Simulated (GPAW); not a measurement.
TiSeS:

```xyz
3
Lattice="3.4883 0.0000 0.0000 -1.7441 3.0209 0.0000 0.0000 0.0000 6.1819" Properties=species:S:1:pos:R:3 pbc="T T T"
Se    1.7441    1.0070    1.5035
Ti    0.0000    2.0140    6.0952
S     0.0000    0.0000    4.7651
```

The cell comes from a database or a generator and needn't be the stable form of this composition.

Base run:

| Quantity | Value |
| --- | --- |
| Program | GPAW 26.7.0 |
| Functional | PBEsol |
| Potentials or basis | PAW data sets generated in the run's folder for this functional |
| Cutoff | 600 eV |
| Basis | pw |
| k mesh | 8 × 8 × 4 |
| Occupations | fermi-dirac, width 0.05 eV |
| Spin | no spin polarisation |
| Hubbard terms | Ti d U = 6 eV |

Its results: pressure 1.4 GPa; largest force 0.391 eV/Å.

Q: The run is repeated on the same cell with these changes: hubbard terms from Ti d U = 6 eV to none. What comes out?

A: Pressure -2.7 GPa; largest force 0.146 eV/Å.

Caveats: this functional lacks dispersion, which binds the layers, so the pressure and a relaxed spacing across them are unreliable.

Not every run made on this cell is shown here.

Wall time of the runs with 3 atoms in the input: PBEsol band structure, 64 s; PBEsol+U band structure, 68 s. They ran on one thread of Arm Neoverse V2. The times give a sense of scale, and aren't a controlled comparison. The hosts were shared with other jobs.
